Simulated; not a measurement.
# NiS (P6_3/mmc): settings compared

Aim: see how the results for NiS move with the level of theory and the settings. Levels: PBE, PBEsol+U. Tasks: density of states, band structure.

All numbers are computed with an electronic-structure code; they aren't measurements. Logs are shortened: lines on timing, memory, paths and dates and some standing lists are left out, and cuts for length are marked.

**1. The structure**

The structure is hexagonal, space group P6_3/mmc (No. 194). The conventional cell has a = 3.425 Å, b = 3.425 Å, c = 5.340 Å, α = 90.00°, β = 90.00°, γ = 120.00°. Around Ni (site symmetry -3m) lie 6 S at 2.39 Å and 2 Ni at 2.67 Å. S (site symmetry -6m2) has 6 Ni at 2.39 Å as nearest neighbours.

**2. Density of states, PBE, collinear spin, ferromagnetic start**

File input.yaml:

```yaml
crystal:
  lattice:
    - [3.425, 0.0, 0.0]
    - [-1.7125, 2.966137008, 0.0]
    - [0.0, 0.0, 5.34]
  atoms:
    - { symbol: Ni, position: [0.0, 0.0, 0.5], spin: 1.0 }
    - { symbol: Ni, position: [0.0, 0.0, 0.0], spin: 1.0 }
    - { symbol: S, position: [0.6666666667, 0.3333333333, 0.75] }
    - { symbol: S, position: [0.3333333333, 0.6666666667, 0.25] }
hamiltonian:
  xc: pbe
  pseudopotentials: { kind: paw }
magnetization:
  spin_polarized: true
kpoints:
  mp_grid: { grid: [9, 9, 5] }
scf:
  occupations: { method: fermi_dirac, width: 0.05 }
  n_extra_bands: 10
output:
  forces: true
  stress: true
  eigenvalues: true
  dos: { projected: false, de: 0.05, nscf_kmesh: { grid: [14, 14, 8] } }
```

Potentials or basis: built-in PAW.

The run is started by

```sh
$ dft run input.yaml --threads 2 --pin off --max-ram 5120MiB --backend cpu --events-out ev --progress --plain --runs-dir out
```

Log:

```text
Warning: RAYON_NUM_THREADS=2 ignored (pool sized by the plan → 2); use --threads N
scf.n_extra_bands = 10 over 24 filled bands (N_el = 48.0): the run solves 34 bands
Engine: dft, aarch64-unknown-linux-gnu
Pseudopotentials: kind: paw
Pseudopotential: Ni, paw, valence charge 18, recommended cutoff 420 eV (normal), Ni.paw
Pseudopotential: S, paw, valence charge 6, recommended cutoff 420 eV (normal), S.paw
Functional definition: PBE
  parameter kappa = 0.804
  parameter beta = 0.06672455060314922
  exchange = pbe_x(kappa = kappa, mu = beta*pi^2/3)
  correlation = pbe_c(beta = beta)
Crystal: 4 atoms, lattice volume = 54.249 Å³
Basis set: ecut = 420 eV, 1085 PW (Γ), exchange–correlation on 48×48×72 points (8 copies of the dense FFT grid, shifted against one another)
Bands: 34, of which v1, the nominal top of the filled ones, is band 24 counted from 1 (23 counted from 0)
Symmetry: 24 space group operations
Space group: P63/mmc (ITA 194), of the structure as read, at distance tolerance 3.8e-5 Å
Magnetic group: BNS 194.263 (UNI 1493), of the structure as read, at distance tolerance 3.8e-5 Å
k-points: 36 of 405
Non-local potential: Ni, projectors of the file, l = 0: 3, l = 1: 2, l = 2: 3, l = 3: 1
Non-local potential: S, projectors of the file, l = 0: 2, l = 1: 2, l = 2: 2
PAW form: soft (Blöchl's): semilocal exchange-correlation on the pseudo side does not see the compensation charge
PAW one-centre angular grid: Ni, 590 points (default); XC on 64 Gauss nodes
PAW one-centre angular grid: S, 110 points (default); XC on 64 Gauss nodes
Initial density: superposition of atomic densities (chi_scale 0.1, normalization cell)
Starting moments: Σ|m| = 2 μB on 2 of 4 sites
Initial wavefunctions: pseudopotential atomic-orbital guess
Functional: x = pbe(κ = 0.804, μ = 0.2195149727645171), c = pbe(β = 0.06672455060314922)
iter 1 solved again at ethr=7.65e-4 eV; its pass at ethr=3.10e-3 eV (dr2=3.67e-1 eV) is discarded
SCF iter   1: F=—  HF=-13481.393787 eV  |F-HF|=—  |Δ(HF+E_count)|=         —  Δρ=7.37e-2 (↑5.81e-2 ↓7.37e-2)  dr2=3.65e-1  dr2_m=1.92e0  M=0.580 μB ∫|m|=0.595 μB  β_m=0.30  ethr=7.65e-4  ⟨swp⟩=1.8  Hψ=12892  notcnv=0
Mixer restart at iter 1: flushing history
preconditioner: auto → Kerker (q_TF=auto, 2.673 Å⁻¹)  [metal: Δε(μ)=0.018 eV  Ē_g=10.287 eV  σ=0.050 eV  W_gap=0.09  n_scr=22 (ndim 8)  ℏωp=28.5 eV  f_vac=0.000  D(μ)=4.00/eV (n_scr^D=36)]
spin=Collinear: Kerker preconditioning applied to the charge; magnetization (m = ρ↑ − ρ↓) channel mixes plain (no charge-response kernel on spin).
SCF iter   2: F=—  HF=-13482.504945 eV  |F-HF|=—  |Δ(HF+E_count)|=    1.11e0  Δρ=7.14e-2 (↑4.26e-2 ↓7.14e-2)  dr2=5.54e-1  dr2_m=1.48e0  M=0.346 μB ∫|m|=0.367 μB  β_m=0.65  ethr=7.61e-4  ⟨swp⟩=2.0  Hψ=2996  notcnv=0
SCF iter   3: F=—  HF=-13484.655176 eV  |F-HF|=—  |Δ(HF+E_count)|=    2.15e0  Δρ=2.34e-2 (↑2.34e-2 ↓1.39e-2)  dr2=1.07e-1  dr2_m=1.39e-1  M=0.127 μB ∫|m|=0.139 μB  β_m=0.75  ethr=7.61e-4  ⟨swp⟩=3.0  Hψ=5487  notcnv=0
SCF iter   4: F=—  HF=-13484.743531 eV  |F-HF|=—  |Δ(HF+E_count)|=   8.84e-2  Δρ=1.73e-2 (↑1.73e-2 ↓1.35e-2)  dr2=4.42e-1  dr2_m=2.26e-3  M=0.008 μB ∫|m|=0.012 μB  β_m=0.65  ethr=2.23e-4  ⟨swp⟩=2.9  Hψ=5541  notcnv=0  defer=162
SCF iter   5: F=—  HF=-13484.658399 eV  |F-HF|=—  |Δ(HF+E_count)|=   8.51e-2  Δρ=7.74e-3 (↑2.37e-3 ↓7.74e-3)  dr2=4.08e-2  dr2_m=9.42e-3  M=0.043 μB ∫|m|=0.047 μB  β_m=0.81  ethr=2.23e-4  ⟨swp⟩=2.0  Hψ=3635  notcnv=0  defer=162
SCF iter   6: F=—  HF=-13484.651564 eV  |F-HF|=—  |Δ(HF+E_count)|=   6.83e-3  Δρ=4.73e-3 (↑4.11e-3 ↓4.73e-3)  dr2=2.80e-2  dr2_m=6.66e-5  M=0.003 μB ∫|m|=0.004 μB  β_m=0.90  ethr=8.51e-5  ⟨swp⟩=2.1  Hψ=4147  notcnv=0  defer=161
SCF iter   7: F=—  HF=-13484.653514 eV  |F-HF|=—  |Δ(HF+E_count)|=   1.95e-3  Δρ=2.17e-3 (↑7.38e-4 ↓2.17e-3)  dr2=2.67e-3  dr2_m=3.09e-4  M=-0.009 μB ∫|m|=0.009 μB  β_m=0.95  ethr=5.83e-5  ⟨swp⟩=2.2  Hψ=3435  notcnv=0  defer=160
SCF iter   8: F=—  HF=-13484.654084 eV  |F-HF|=—  |Δ(HF+E_count)|=   5.71e-4  Δρ=9.68e-4 (↑2.56e-4 ↓9.68e-4)  dr2=2.61e-4  dr2_m=1.60e-4  M=-0.007 μB ∫|m|=0.007 μB  β_m=0.98  ethr=5.57e-6  ⟨swp⟩=2.1  Hψ=3127  notcnv=0  defer=160
SCF iter   9: F=—  HF=-13484.654137 eV  |F-HF|=—  |Δ(HF+E_count)|=   5.31e-5  Δρ=2.60e-4 (↑1.53e-4 ↓2.60e-4)  dr2=5.50e-6  dr2_m=2.06e-5  M=-0.003 μB ∫|m|=0.003 μB  β_m=0.99  ethr=5.44e-7  ⟨swp⟩=2.2  Hψ=3372  notcnv=0  defer=160
SCF iter  10: F=—  HF=-13484.654139 eV  |F-HF|=—  |Δ(HF+E_count)|=   1.30e-6  Δρ=4.23e-5 (↑4.23e-5 ↓1.35e-5)  dr2=1.35e-6  dr2_m=1.28e-7  M=-0.000 μB ∫|m|=0.000 μB  β_m=0.99  ethr=1.15e-8  ⟨swp⟩=2.0  Hψ=3783  notcnv=0  defer=160
SCF iter  11: F=—  HF=-13484.654139 eV  |F-HF|=—  |Δ(HF+E_count)|=   6.72e-8  Δρ=7.00e-6 (↑7.00e-6 ↓3.50e-6)  dr2=4.48e-8  dr2_m=1.86e-9  M=-0.000 μB ∫|m|=0.000 μB  β_m=0.99  ethr=2.81e-9  ⟨swp⟩=1.9  Hψ=2894  notcnv=0  defer=160
SCF iter  12: F=—  HF=-13484.654139 eV  |F-HF|=—  |Δ(HF+E_count)|=   4.69e-9  Δρ=3.83e-7 (↑3.83e-7 ↓3.11e-7)  dr2=2.03e-10  dr2_m=5.98e-12  M=0.000 μB ∫|m|=0.000 μB  β_m=0.99  ethr=9.34e-11  ⟨swp⟩=2.1  Hψ=3376  notcnv=0  defer=160
SCF iter  13: F=-13484.654139 eV  HF=-13484.654139 eV  |F-HF|=5.20e-10  |Δ(HF+E_count)|=  2.89e-10  Δρ=5.69e-7 (↑5.69e-7 ↓5.55e-7)  dr2=5.63e-10  dr2_m=2.32e-13  M=0.000 μB ∫|m|=0.000 μB  ethr=1.00e-12  ⟨swp⟩=6.0  Hψ=9025  notcnv=0
SCF 1 converged in 13 iterations: F = -13484.654139 eV  dr2 = 5.63e-10
WARN: the starting moments were not kept: the SCF closed with an absolute magnetisation of 7.3e-7 μB, where they sum to 2 μB in size (2 sites). That is at most 0.1 of that sum. Measured as dr2_m measures the in/out step, that magnetisation stands 2.6e-13 eV from none, at or under the dr2_threshold of 1.0e-7 eV: it is no larger than a step whose dr2_m would equal this threshold. The system may hold no moment; this SCF shows only that its start led to no more than that. To try another start: raise the starting moments (crystal.atoms[].spin, magnetization.per_species, magnetization.initial_magnetization, or on a non-collinear deck that types none of these the spinor_matrix: blocks that start its atoms; where the total moment is fixed, keep their sum and leave initial_magnetization as it is; typed ones take the place of any that the run laid by itself, positive ones on a crystal's lanthanoids without a Hubbard term where scf.initial_density.shell_occupations: [] is typed) or, if the notice of its spin-set hold's release reads "site moments contracting" or "site moments show no strong build", lengthen the hold (scf.mixing.spin_hold: { on: { confirm: 4 } }). Each may lead to a state that holds a moment. A second SCF, from the converged charge density, with the starting moments and any scf.initial_density.shell_occupations laid on it anew, would have followed, and was not run: the deck does not ask for one (magnetization.retry_lost_moments is false, the default). To let it run, set magnetization.retry_lost_moments: true and run the deck again, where that key's refused combinations let it; where memory then withholds it, that run's warning says so.
NSCF: frozen V_eff on 120 k-points
SCF converged after 13 iterations
Magnetization: 0.0000 μB (24.0000 up, 24.0000 down)
Absolute magnetization: 0.0000 μB (∫|ρ↑−ρ↓|, with the PAW one-centre terms)
Spin contamination: 0.0000 ħ² per cell (⟨S²⟩ above its minimum at these occupations)
Per-site moments (μB) at R_I (Å): [(2.059350718378711e-7, 0.9841763609148467), (2.059350718538063e-7, 0.9841763609148467), (8.977843923950247e-8, 0.9841763609148467), (8.977843927583366e-8, 0.9841763609148467)]
Free energy (F): -13484.654139 eV
Harris-Foulkes:  -13484.654139 eV  (|F-HF|=5.20e-10)
Internal energy: -13484.630883 eV  (E = F + TS)
E sigma→0 (E₀):  -13484.642511 eV
Entropy (-TS):   -0.023255 eV (-5.814 meV/atom)
Fermi energy:    13.012342 eV
--- Per-component energies (eV) ---
  E_band       = -694.715239
  E_kinetic    = 779.456521
  E_local      = -8978.537419  (includes V_loc(G=0)·N_el)
  E_nonlocal   = 1341.087087
  E_hartree    = 3816.778662
  E_xc         = -362.597084
  E_vxc        = -392.193601  (∫ρ·V_xc dr)
  E_paw        = -4469.792563  (= ΣΔE_a)
  E_vpaw       = -1078.088856  (= ΣTr[D̂ρ^β])
  E_aug_tail   = 0.000939  (compensation charges beyond the density's cutoff)
  E_ewald      = -5611.027025
  E_smearing   = -0.023255  (= −TS)
  E_closure    = -0.000000  (closes the sum)
  Σ components = -13484.654139   (vs F -13484.654139, Δ=0.00e0)
--- Forces (eV/Å), atoms counted from 1 ---
  atom   1  Ni    -0.00000000     0.00000000     0.00000000
  atom   2  Ni    -0.00000000     0.00000000     0.00000000
  atom   3  S     -0.00000000    -0.00000000    -0.00000000
  atom   4  S      0.00000000     0.00000000     0.00000000
  max |Σ_I F_I| component: 5.55e-17 eV/Å
--- Stress (GPa, compression-positive) ---
       -0.405412      -0.000000       0.000000
       -0.000000      -0.405412      -0.000000
       -0.000000      -0.000000      -4.164696
  P = ⅓ Tr σ = -1.6585 GPa (-16.585 kbar)
--- Band table (eV; the first three rows and the last of 72) ---
  k-point 0 ↑: bands = ["-90.3379", "-90.3335", "-50.8039", "-50.7490", "-50.7442", "-50.7442", "-50.7392", "-50.7392", "-2.7589", "-0.5009", "5.2609", "8.2762", "8.2762", "9.8824", "10.5862", "10.5862", "10.7325", "10.7325", "11.4362", "11.4362", "11.5569", "11.5569", "12.0406", "12.5669", "14.5340", "14.5340", "16.6882", "17.3171", "19.7442", "19.7442", "23.0605", "23.6220", "23.6220", "23.6437"]
  k-point 1 ↑: bands = ["-90.3374", "-90.3339", "-50.7986", "-50.7542", "-50.7438", "-50.7438", "-50.7397", "-50.7397", "-2.6066", "-0.8301", "5.8283", "8.4020", "8.4020", "9.7651", "10.1251", "10.1251", "10.6575", "10.6575", "11.3280", "11.3280", "11.5096", "12.2479", "12.2479", "12.2991", "14.3809", "14.3809", "17.0461", "17.9311", "19.8141", "19.8141", "22.0100", "22.0100", "22.3625", "24.0805"]
  k-point 2 ↑: bands = ["-90.3364", "-90.3350", "-50.7849", "-50.7679", "-50.7425", "-50.7425", "-50.7409", "-50.7409", "-2.1685", "-1.5155", "7.1902", "8.7726", "8.7726", "8.7808", "9.3647", "9.3647", "10.8511", "10.8511", "11.1060", "11.1060", "11.2680", "11.7305", "13.1640", "13.1640", "13.9154", "13.9154", "17.8861", "18.5304", "20.1186", "20.1186", "20.8226", "20.8226", "21.7774", "22.6815"]
  k-point 35 ↓: bands = ["-90.3362", "-90.3348", "-50.7844", "-50.7675", "-50.7450", "-50.7450", "-50.7434", "-50.7434", "-0.3907", "-0.3907", "6.4519", "6.5839", "6.5839", "7.2619", "8.7181", "8.7181", "11.0589", "11.0632", "11.0632", "11.3476", "11.6165", "11.6165", "11.8785", "11.8785", "14.1629", "14.1629", "18.0946", "18.7229", "18.7229", "19.8311", "21.9154", "22.3799", "22.7356", "22.7356"]
```

It took 11 s on 2 threads of Arm Neoverse V1, shared host; peak memory 0.42 GiB.

Results:

| Item | Value |
| --- | --- |
| Free energy | -13484.6541 eV |
| Pressure | -1.7 GPa |
| Band gap on the k mesh | none (metal or under the smearing width) |
| Net moment | 0.00 μB per cell |
| Absolute moment | 0.00 μB per cell |
| Density of states at the Fermi level | 1.52 states/eV per cell |

Stress tensor (GPa, compression positive):
```
-0.41  0.00  0.00
 0.00 -0.41  0.00
 0.00  0.00 -4.16
```

States per cell in windows of 1 eV (zero at the Fermi level; states under -8 eV left out):
```tsv
from (eV)	up	down
-8.0	0.48	0.48
-7.0	1.10	1.10
-6.0	0.92	0.92
-5.0	2.75	2.75
-4.0	0.73	0.73
-3.0	1.67	1.67
-2.0	4.66	4.66
-1.0	1.69	1.69
0.0	1.68	1.68
1.0	0.31	0.31
2.0	0.01	0.01
3.0	0.32	0.32
4.0	0.71	0.71
5.0	0.97	0.97
6.0	1.12	1.12
7.0	1.25	1.25
```

Caveat: the starting moments weren't kept. With open d or f shells a metallic result of PBE can be an artefact of self-interaction; +U or a hybrid may open a gap.

**3. Band structure, PBEsol+U, collinear spin, ferromagnetic start**

input.yaml, as its differences from that of step 2:

```diff
@@ -11,4 +11,5 @@
 hamiltonian:
-  xc: pbe
+  xc: pbesol
   pseudopotentials: { kind: paw }
+  hubbard: { sites: [{ species: Ni, l: d, u_eff: 2.0 }] }
 magnetization:
@@ -17,2 +18,8 @@
   mp_grid: { grid: [9, 9, 5] }
+  band_path:
+    path:
+      - [[0.0, 0.0, 0.0], [0.5, 0.0, 0.0], [0.3333333333, 0.3333333333, 0.0], [0.0, 0.0, 0.0], [0.0, 0.0, 0.5], [0.5, 0.0, 0.5], [0.3333333333, 0.3333333333, 0.5], [0.0, 0.0, 0.5]]
+      - [[0.5, 0.0, 0.5], [0.5, 0.0, 0.0]]
+      - [[0.3333333333, 0.3333333333, 0.0], [0.3333333333, 0.3333333333, 0.5]]
+    npoints: 14
 scf:
@@ -24,2 +31,2 @@
   eigenvalues: true
-  dos: { projected: false, de: 0.05, nscf_kmesh: { grid: [14, 14, 8] } }
+  fatbands: false
```

Potentials or basis: built-in PAW.

The run is started by

```sh
$ dft run input.yaml --threads 2 --pin off --max-ram 5120MiB --backend cpu --events-out ev --progress --plain --runs-dir out
```

Run time: 54 s. Hardware: 2 threads of Arm Neoverse V1, shared host; peak memory 0.75 GiB.

The run converged. Its results:

* Free energy: -13379.3951 eV
* Pressure: -3.1 GPa
* Band gap along the path: none (metal or under the smearing width)
* Net moment: 0.00 μB per cell
* Absolute moment: 2.18 μB per cell
* Site moments: Ni +0.93, -0.93; S +0.00 μB

Stress tensor (GPa, compression positive):
```
-2.13  0.00  0.00
 0.00 -2.13  0.00
 0.00  0.00 -4.96
```

Levels at the corners of the path, in eV from the Fermi level:
Spin up:
```csv
point,band 20,band 21,band 22,band 23,band 24,band 25,band 26,band 27,band 28,band 29
Γ,-1.91,-1.33,-1.33,-1.20,-0.70,1.59,1.59,3.72,4.38,6.81
M,-2.60,-2.19,-1.90,-1.90,-1.02,0.66,1.71,4.58,4.79,4.95
K,-2.46,-2.46,-2.08,-1.22,-1.22,0.13,0.13,2.74,7.74,8.60
Γ,-1.91,-1.33,-1.33,-1.20,-0.70,1.59,1.59,3.72,4.38,6.81
A,-2.46,-2.32,-1.91,0.10,0.10,1.10,1.10,5.27,5.39,7.44
L,-2.61,-2.06,-1.96,-1.05,-0.39,0.23,1.04,3.51,3.59,6.46
H,-2.35,-1.93,-1.93,-1.65,-1.65,1.48,1.48,5.51,5.51,6.07
A,-2.46,-2.32,-1.91,0.10,0.10,1.10,1.10,5.27,5.39,7.44
L,-2.61,-2.06,-1.96,-1.05,-0.39,0.23,1.04,3.51,3.59,6.46
M,-2.60,-2.19,-1.90,-1.90,-1.02,0.66,1.71,4.58,4.79,4.95
K,-2.46,-2.46,-2.08,-1.22,-1.22,0.13,0.13,2.74,7.74,8.60
H,-2.35,-1.93,-1.93,-1.65,-1.65,1.48,1.48,5.51,5.51,6.07
```
Spin down:
| point | band 22 | band 23 | band 24 | band 25 | band 26 | band 27 |
| --- | --- | --- | --- | --- | --- | --- |
| Γ | -1.33 | -1.20 | -0.70 | 1.59 | 1.59 | 3.72 |
| M | -1.90 | -1.90 | -1.02 | 0.66 | 1.71 | 4.58 |
| K | -2.08 | -1.22 | -1.22 | 0.13 | 0.13 | 2.74 |
| Γ | -1.33 | -1.20 | -0.70 | 1.59 | 1.59 | 3.72 |
| A | -1.91 | 0.10 | 0.10 | 1.10 | 1.10 | 5.27 |
| L | -1.96 | -1.05 | -0.39 | 0.23 | 1.04 | 3.51 |
| H | -1.93 | -1.65 | -1.65 | 1.48 | 1.48 | 5.51 |
| A | -1.91 | 0.10 | 0.10 | 1.10 | 1.10 | 5.27 |
| L | -1.96 | -1.05 | -0.39 | 0.23 | 1.04 | 3.51 |
| M | -1.90 | -1.90 | -1.02 | 0.66 | 1.71 | 4.58 |
| K | -2.08 | -1.22 | -1.22 | 0.13 | 0.13 | 2.74 |
| H | -1.93 | -1.65 | -1.65 | 1.48 | 1.48 | 5.51 |

Eigenvalues of the final occupation matrices:
```csv
site,spin,trace,eigenvalues
site 1,1,4.82,0.95 0.95 0.98 0.98 0.98
site 1,2,3.90,0.49 0.49 0.97 0.98 0.98
site 2,1,3.90,0.49 0.49 0.97 0.98 0.98
site 2,2,4.82,0.95 0.95 0.98 0.98 0.98
```

Caveat: the magnetic or orbital state may not be the lowest; the PAW data sets come from PBE, with cores solved anew for the run's functional, which leaves a small shift of forces and pressure; the starting moments weren't kept. The state reached can hang on the start; a lower one may exist.
